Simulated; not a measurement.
Run record: V3Sn

V3Sn is taken as an experimental structure (space group Pm-3n), 8 atoms in the cell. Source: COD entry 1541177, which need not be the ambient phase.

Method: DFT, PBE, PAW, plane waves, scalar-relativistic.

The input:

```yaml
crystal:
  lattice:
    - [4.958, 0.0, 0.0]
    - [0.0, 4.958, 0.0]
    - [0.0, 0.0, 4.958]
  atoms:
    - { symbol: V, position: [0.25, 0.0, 0.5] }
    - { symbol: V, position: [0.5, 0.75, 0.0] }
    - { symbol: V, position: [0.75, 0.0, 0.5] }
    - { symbol: V, position: [0.5, 0.25, 0.0] }
    - { symbol: V, position: [0.0, 0.5, 0.75] }
    - { symbol: V, position: [0.0, 0.5, 0.25], spin: 2.0 }
    - { symbol: Sn, position: [0.0, 0.0, 0.0] }
    - { symbol: Sn, position: [0.5, 0.5, 0.5] }
magnetization:
  spin_polarized: true
hamiltonian:
  xc: pbe
  pseudopotentials: { kind: paw }
basis:
  ecutwfc: 420
kpoints:
  mp_grid: { grid: [5, 5, 5] }
scf:
  occupations: { method: fermi_dirac, width: 0.1 }
  lower_state_search: "off"
output:
  forces: true
  stress: true
```

What the program printed (shortened):

```
Pseudopotentials: kind: paw
Pseudopotential: V, paw, valence charge 13, recommended cutoff 420 eV (normal), V.paw
Pseudopotential: Sn, paw, valence charge 14, recommended cutoff 420 eV (normal), Sn.paw
Functional definition: PBE
Crystal: 8 atoms, lattice volume = 121.876 Å³
Basis set: ecut = 420 eV, 2373 PW (Γ), exchange–correlation on 72×72×72 points (8 copies of the dense FFT grid, shifted against one another)
Bands: 65, of which v1, the nominal top of the filled ones, is band 53 counted from 1 (52 counted from 0)
Symmetry: 8 space group operations
Space group: P-4m2 (ITA 115), of the structure as read, at distance tolerance 5.0e-5 Å
Magnetic group: BNS 115.283 (UNI 943), of the structure as read, at distance tolerance 5.0e-5 Å
k-points: 18 of 125 (time reversal used)
Non-local potential: V, projectors of the file, l = 0: 3, l = 1: 2, l = 2: 3, l = 3: 1
Non-local potential: Sn, projectors of the file, l = 0: 2, l = 1: 2, l = 2: 2, l = 3: 2
Initial density: superposition of atomic densities (chi_scale 0.1, normalization cell)
Starting moments: Σ|m| = 2 μB on 1 of 8 sites
Initial wavefunctions: pseudopotential atomic-orbital guess
Functional: x = pbe(κ = 0.804, μ = 0.2195149727645171), c = pbe(β = 0.06672455060314922)
SCF iter   1: F=—  HF=-29524.699239 eV  |F-HF|=—  |Δ(HF+E_count)|=         —  Δρ=4.54e-2 (↑4.54e-2 ↓3.62e-2)  dr2=4.10e0  dr2_m=8.88e-1  M=1.041 μB ∫|m|=1.408 μB  β_m=0.30  ethr=3.10e-3  ⟨swp⟩=5.7  Hψ=7901  notcnv=0
preconditioner: auto → Kerker (q_TF=auto, 2.666 Å⁻¹)  [metal: Δε(μ)=0.003 eV  Ē_g=9.826 eV  σ=0.100 eV  W_gap=0.01  n_scr=32 (ndim 8)  ℏωp=25.6 eV  f_vac=0.000  D(μ)=9.45/eV (n_scr^D=92)]
spin=Collinear: Kerker preconditioning applied to the charge; magnetization (m = ρ↑ − ρ↓) channel mixes plain (no charge-response kernel on spin).
SCF iter   2: F=—  HF=-29523.974123 eV  |F-HF|=—  |Δ(HF+E_count)|=   7.25e-1  Δρ=3.32e-2 (↑3.32e-2 ↓2.41e-2)  dr2=1.86e0  dr2_m=5.49e-1  M=0.963 μB ∫|m|=1.315 μB  β_m=0.30  ethr=3.10e-3  ⟨swp⟩=2.3  Hψ=3434  notcnv=0
SCF iter   3: F=—  HF=-29523.614640 eV  |F-HF|=—  |Δ(HF+E_count)|=   3.59e-1  Δρ=2.35e-2 (↑1.14e-2 ↓2.35e-2)  dr2=9.26e-1  dr2_m=2.31e-1  M=0.905 μB ∫|m|=1.374 μB  β_m=0.30  ethr=1.76e-3  ⟨swp⟩=4.0  Hψ=4802  notcnv=0
SCF iter   4: F=—  HF=-29523.574037 eV  |F-HF|=—  |Δ(HF+E_count)|=   4.06e-2  Δρ=1.71e-2 (↑1.71e-2 ↓1.45e-2)  dr2=3.93e-1  dr2_m=2.15e-1  M=0.808 μB ∫|m|=1.221 μB  β_m=0.30  ethr=8.73e-4  ⟨swp⟩=2.7  Hψ=3074  notcnv=0
SCF iter   5: F=—  HF=-29523.523682 eV  |F-HF|=—  |Δ(HF+E_count)|=   5.04e-2  Δρ=1.19e-2 (↑1.13e-2 ↓1.19e-2)  dr2=8.47e-2  dr2_m=1.37e-1  M=0.722 μB ∫|m|=1.168 μB  β_m=0.30  ethr=3.70e-4  ⟨swp⟩=2.3  Hψ=3646  notcnv=0
SCF iter   6: F=—  HF=-29523.532980 eV  |F-HF|=—  |Δ(HF+E_count)|=   9.30e-3  Δρ=9.67e-3 (↑9.47e-3 ↓9.67e-3)  dr2=8.45e-3  dr2_m=9.99e-2  M=0.649 μB ∫|m|=1.103 μB  β_m=0.30  ethr=7.99e-5  ⟨swp⟩=1.8  Hψ=2775  notcnv=0
SCF iter   7: F=—  HF=-29523.541955 eV  |F-HF|=—  |Δ(HF+E_count)|=   8.98e-3  Δρ=8.38e-3 (↑8.38e-3 ↓8.00e-3)  dr2=2.93e-3  dr2_m=7.40e-2  M=0.587 μB ∫|m|=1.039 μB  β_m=0.30  ethr=7.97e-6  ⟨swp⟩=2.1  Hψ=3385  notcnv=0
SCF iter   8: F=—  HF=-29523.550360 eV  |F-HF|=—  |Δ(HF+E_count)|=   8.41e-3  Δρ=7.13e-3 (↑6.90e-3 ↓7.13e-3)  dr2=9.42e-4  dr2_m=5.47e-2  M=0.532 μB ∫|m|=0.983 μB  β_m=0.30  ethr=2.77e-6  ⟨swp⟩=2.0  Hψ=3979  notcnv=0
SCF iter   9: F=—  HF=-29523.557807 eV  |F-HF|=—  |Δ(HF+E_count)|=   7.45e-3  Δρ=6.53e-3 (↑6.53e-3 ↓5.86e-3)  dr2=8.17e-4  dr2_m=4.29e-2  M=0.481 μB ∫|m|=0.924 μB  β_m=0.30  ethr=8.89e-7  ⟨swp⟩=2.0  Hψ=3941  notcnv=0
SCF iter  10: F=—  HF=-29523.563770 eV  |F-HF|=—  |Δ(HF+E_count)|=   5.96e-3  Δρ=5.55e-3 (↑5.55e-3 ↓5.33e-3)  dr2=1.08e-4  dr2_m=3.30e-2  M=0.435 μB ∫|m|=0.874 μB  β_m=0.30  ethr=7.71e-7  ⟨swp⟩=2.0  Hψ=3251  notcnv=0
SCF iter  11: F=—  HF=-29523.568590 eV  |F-HF|=—  |Δ(HF+E_count)|=   4.82e-3  Δρ=4.85e-3 (↑4.80e-3 ↓4.85e-3)  dr2=6.94e-5  dr2_m=2.60e-2  M=0.394 μB ∫|m|=0.825 μB  β_m=0.30  ethr=1.02e-7  ⟨swp⟩=2.5  Hψ=3748  notcnv=0
Mixer restart at iter 11: flushing history
spin-set hold released at iteration 11 (site moments contracting): the magnetisation degrees of freedom join the quasi-Newton model from the next iteration; the mixer history was flushed
SCF iter  12: F=—  HF=-29523.572552 eV  |F-HF|=—  |Δ(HF+E_count)|=   3.96e-3  Δρ=4.46e-3 (↑4.46e-3 ↓4.23e-3)  dr2=1.09e-4  dr2_m=2.11e-2  M=0.357 μB ∫|m|=0.778 μB  β_m=0.27  ethr=6.55e-8  ⟨swp⟩=2.6  Hψ=4407  notcnv=0
SCF iter  13: F=—  HF=-29523.584691 eV  |F-HF|=—  |Δ(HF+E_count)|=   1.21e-2  Δρ=4.40e-3 (↑1.29e-3 ↓4.40e-3)  dr2=2.53e-2  dr2_m=8.33e-3  M=0.233 μB ∫|m|=0.614 μB  β_m=0.40  ethr=6.55e-8  ⟨swp⟩=3.6  Hψ=5480  notcnv=0
SCF iter  14: F=—  HF=-29523.593020 eV  |F-HF|=—  |Δ(HF+E_count)|=   8.33e-3  Δρ=9.15e-4 (↑8.19e-4 ↓9.15e-4)  dr2=3.19e-4  dr2_m=8.04e-4  M=0.019 μB ∫|m|=0.332 μB  β_m=0.70  ethr=6.55e-8  ⟨swp⟩=4.2  Hψ=5582  notcnv=0
SCF iter  15: F=—  HF=-29523.594466 eV  |F-HF|=—  |Δ(HF+E_count)|=   1.45e-3  Δρ=1.04e-3 (↑5.87e-4 ↓1.04e-3)  dr2=1.95e-3  dr2_m=5.41e-4  M=-0.010 μB ∫|m|=0.249 μB  β_m=0.85  ethr=6.55e-8  ⟨swp⟩=3.0  Hψ=4760  notcnv=0
SCF iter  16: F=—  HF=-29523.595141 eV  |F-HF|=—  |Δ(HF+E_count)|=   6.76e-4  Δρ=1.26e-3 (↑1.26e-3 ↓7.29e-4)  dr2=6.16e-3  dr2_m=3.93e-4  M=-0.019 μB ∫|m|=0.208 μB  β_m=0.49  ethr=6.55e-8  ⟨swp⟩=3.0  Hψ=4613  notcnv=0  recentre
SCF iter  17: F=—  HF=-29523.595501 eV  |F-HF|=—  |Δ(HF+E_count)|=   3.60e-4  Δρ=4.33e-4 (↑3.79e-4 ↓4.33e-4)  dr2=5.62e-6  dr2_m=1.84e-4  M=-0.040 μB ∫|m|=0.114 μB  β_m=0.94  ethr=6.55e-8  ⟨swp⟩=3.0  Hψ=4776  notcnv=0
SCF iter  18: F=—  HF=-29523.595756 eV  |F-HF|=—  |Δ(HF+E_count)|=   2.55e-4  Δρ=1.80e-4 (↑1.39e-4 ↓1.80e-4)  dr2=1.70e-5  dr2_m=2.54e-5  M=-0.020 μB ∫|m|=0.038 μB  β_m=0.97  ethr=5.30e-9  ⟨swp⟩=4.4  Hψ=5392  notcnv=0
SCF iter  19: F=—  HF=-29523.595796 eV  |F-HF|=—  |Δ(HF+E_count)|=   4.05e-5  Δρ=5.50e-5 (↑5.23e-5 ↓5.50e-5)  dr2=9.46e-6  dr2_m=1.98e-6  M=0.001 μB ∫|m|=0.011 μB  β_m=0.99  ethr=5.30e-9  ⟨swp⟩=3.1  Hψ=4891  notcnv=0
SCF iter  20: F=—  HF=-29523.595799 eV  |F-HF|=—  |Δ(HF+E_count)|=   3.03e-6  Δρ=4.71e-5 (↑4.71e-5 ↓3.79e-5)  dr2=9.02e-6  dr2_m=6.78e-7  M=0.003 μB ∫|m|=0.007 μB  β_m=0.99  ethr=5.30e-9  ⟨swp⟩=2.0  Hψ=4102  notcnv=0
SCF iter  21: F=—  HF=-29523.595799 eV  |F-HF|=—  |Δ(HF+E_count)|=   1.19e-7  Δρ=2.15e-5 (↑1.30e-5 ↓2.15e-5)  dr2=3.98e-7  dr2_m=2.47e-7  M=0.003 μB ∫|m|=0.005 μB  β_m=1.00  ethr=5.30e-9  ⟨swp⟩=3.0  Hψ=4590  notcnv=0
SCF iter  22: F=—  HF=-29523.595800 eV  |F-HF|=—  |Δ(HF+E_count)|=   2.03e-7  Δρ=1.54e-5 (↑1.18e-5 ↓1.54e-5)  dr2=9.32e-7  dr2_m=8.72e-8  M=0.002 μB ∫|m|=0.002 μB  β_m=1.00  ethr=3.76e-10  ⟨swp⟩=2.0  Hψ=4074  notcnv=0
SCF iter  23: F=—  HF=-29523.595800 eV  |F-HF|=—  |Δ(HF+E_count)|=   4.95e-8  Δρ=1.69e-5 (↑1.69e-5 ↓1.17e-5)  dr2=1.19e-6  dr2_m=5.70e-8  M=0.001 μB ∫|m|=0.002 μB  β_m=0.95  ethr=3.76e-10  ⟨swp⟩=2.0  Hψ=3822  notcnv=0
iter 24 did not close the SCF: its close was put off for a magnetic moment that had not settled (scf_convergence_deferred on its scf_iter line)
SCF iter  24: F=-29523.595800 eV  HF=-29523.595800 eV  |F-HF|=7.56e-8  |Δ(HF+E_count)|=   4.26e-9  Δρ=5.05e-6 (↑5.05e-6 ↓4.93e-6)  dr2=7.37e-8  dr2_m=1.52e-8  M=0.001 μB ∫|m|=0.001 μB  β_m=0.97  ethr=9.43e-11  ⟨swp⟩=2.4  Hψ=7351  notcnv=0
SCF iter  25: F=—  HF=-29523.595800 eV  |F-HF|=—  |Δ(HF+E_count)|=   5.91e-8  Δρ=1.28e-5 (↑1.07e-5 ↓1.28e-5)  dr2=1.20e-6  dr2_m=3.30e-9  M=0.000 μB ∫|m|=0.000 μB  β_m=0.58  ethr=6.95e-11  ⟨swp⟩=2.0  Hψ=4087  notcnv=0  recentre
iter 26 did not close the SCF: its close was put off for a magnetic moment that had not settled (scf_convergence_deferred on its scf_iter line)
SCF iter  26: F=-29523.595800 eV  HF=-29523.595800 eV  |F-HF|=1.67e-8  |Δ(HF+E_count)|=   5.62e-8  Δρ=2.48e-6 (↑2.48e-6 ↓1.73e-6)  dr2=1.74e-8  dr2_m=2.77e-9  M=0.000 μB ∫|m|=0.000 μB  β_m=0.78  ethr=6.95e-11  ⟨swp⟩=2.0  Hψ=7080  notcnv=0
iter 27 did not close the SCF: its close was put off for a magnetic moment that had not settled (scf_convergence_deferred on its scf_iter line)
SCF iter  27: F=-29523.595800 eV  HF=-29523.595800 eV  |F-HF|=2.10e-9  |Δ(HF+E_count)|=   1.68e-9  Δρ=7.18e-7 (↑7.18e-7 ↓5.47e-7)  dr2=2.27e-9  dr2_m=1.92e-10  M=0.000 μB ∫|m|=0.000 μB  β_m=0.89  ethr=1.64e-11  ⟨swp⟩=1.3  Hψ=5593  notcnv=0
SCF iter  28: F=-29523.595800 eV  HF=-29523.595800 eV  |F-HF|=1.71e-10  |Δ(HF+E_count)|=  1.67e-10  Δρ=1.90e-7 (↑1.90e-7 ↓1.59e-7)  dr2=1.79e-10  dr2_m=1.00e-11  M=0.000 μB ∫|m|=0.000 μB  ethr=2.14e-12  ⟨swp⟩=1.0  Hψ=5392  notcnv=0
WARN: the starting moments were not kept: the SCF closed with an absolute magnetisation of 2.8e-5 μB, where they sum to 2 μB in size (1 site). That is at most 0.1 of that sum. Measured as dr2_m measures the in/out step, that magnetisation stands 1.1e-10 eV from none, at or under the dr2_threshold of 1.0e-7 eV: it is no larger than a step whose dr2_m would equal this threshold. The system may hold no moment; this SCF shows only that its start led to no more than that. [...]
SCF 1 converged in 28 iterations: F = -29523.595800 eV  dr2 = 1.79e-10
  greatest PAW one-centre occupation: 1.000 electrons in one spin orbital (limit 2), on the V atom at site 5 (counted from 0), in its partial waves of l = 0
SCF converged after 28 iterations
Magnetization: 0.0000 μB (53.0000 up, 53.0000 down)
Absolute magnetization: 0.0000 μB (∫|ρ↑−ρ↓|, with the PAW one-centre terms)
Spin contamination: 0.0000 ħ² per cell (⟨S²⟩ above its minimum at these occupations)
Per-site moments (μB) at R_I (Å): [(2.1911e-6, 1.0225), (2.1911e-6, 1.0225), (2.1911e-6, 1.0225), (2.1911e-6, 1.0225), (7.9683e-6, 1.0225), (-6.2191e-6, 1.0225), (-1.2607e-7, 1.1432), (-1.2607e-7, 1.1432)]
Free energy (F): -29523.595800 eV
Harris-Foulkes:  -29523.595800 eV  (|F-HF|=1.71e-10)
Internal energy: -29523.228206 eV  (E = F + TS)
E sigma→0 (E₀):  -29523.412003 eV
Entropy (-TS):   -0.367593 eV (-45.949 meV/atom)
Fermi energy:    16.073073 eV
--- Per-component energies (eV) ---
  E_band       = -927.741278
  E_kinetic    = 2397.183219
  E_local      = -6744.410281  (includes V_loc(G=0)·N_el)
  E_nonlocal   = -333.384358
  E_hartree    = 3425.675147
  E_xc         = -1548.261809
  E_vxc        = -1185.936586  (∫ρ·V_xc dr)
  E_paw        = -14958.787214  (= ΣΔE_a)
  E_vpaw       = -1912.544695  (= ΣTr[D̂ρ^β])
  E_aug_tail   = 0.001530  (compensation charges beyond the density's cutoff)
  E_ewald      = -11761.244441
  E_smearing   = -0.367593  (= −TS)
  E_closure    = 0.000000  (closes the sum)
  Σ components = -29523.595800   (vs F -29523.595800, Δ=0.00e0)
--- Forces (eV/Å), atoms counted from 1 ---
  atom   1  V     -0.00000127     0.00000000    -0.00000205
  atom   2  V      0.00000000    -0.00000127     0.00000205
  atom   3  V      0.00000127     0.00000000    -0.00000205
  atom   4  V      0.00000000     0.00000127     0.00000205
  atom   5  V      0.00000000     0.00000000     0.00000000
  atom   6  V     -0.00000000     0.00000000     0.00000000
  atom   7  Sn    -0.00000000     0.00000000     0.00000345
  atom   8  Sn    -0.00000000     0.00000000    -0.00000345
  max |Σ_I F_I| component: 1.65e-23 eV/Å
--- Stress (GPa, compression-positive) ---
        0.564437       0.000000       0.000000
        0.000000       0.564437       0.000000
        0.000000       0.000000       0.564433
  P = ⅓ Tr σ = 0.5644 GPa (5.644 kbar)
```

The log names the space group P-4m2, not the crystal's Pm-3n, as the starting moments make like atoms unequal.

The program warns that the starting moments weren't kept.

The run took 43 s on 2 threads of Arm Neoverse V2, with other jobs on the host, peak memory 0.52 GiB.
